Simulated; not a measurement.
Space group P-3m1 (No. 164). a = 3.715 Å, b = 3.715 Å, c = 6.673 Å, α = 90.00°, β = 90.00°, γ = 120.00°
```csv
atom,site,symmetry,x,y,z
Li,1b,-3m.,0.0000,0.0000,0.5000
Hf,1a,-3m.,0.0000,0.0000,0.0000
Se,2d,3m.,0.3333,0.6667,0.2492
```

Equation of state of this LiHfSe₂ structure (not necessarily the ground state), with shape and atoms relaxed at each volume where symmetry leaves them free. It has no gap at any of these volumes. Computed with an electronic-structure code, DFT PBE, scalar-relativistic, plane waves, PAW.

Cutoff 420 eV; k points 15×15×6 on the computed 4-atom cell (Γ-centred); Gaussian smearing, width 0.10 eV; no spin polarisation.

```csv
V (Å³/atom),E − E(largest V) (meV/atom),P (GPa)
17.546,33.56,9.22
18.145,4.76,6.28
18.743,-14.02,3.81
19.341,-24.37,1.73
19.939,-27.61,0.02
20.537,-24.83,-1.49
21.135,-16.99,-2.71
21.933,0.00,-4.07
```

**Question.** Fit a third-order Birch–Murnaghan equation to E(V).

**Answer.** V0 = 19.95 Å³/atom, B0 = 53 GPa, B0' = 4.6.

Spin-orbit coupling is left out, which matters for the bands of heavy elements. Spin polarisation was left out, and a magnetic state may lie lower.

Wall-clock times with 4 atoms in the input, where recorded: PBE fixed-volume relaxation (7 runs), 82 s to 2 min each; PBE cell relaxation, 1.8 min. They ran on one thread (processor not recorded). The times give a sense of scale, and aren't a controlled comparison. The program was a development build.
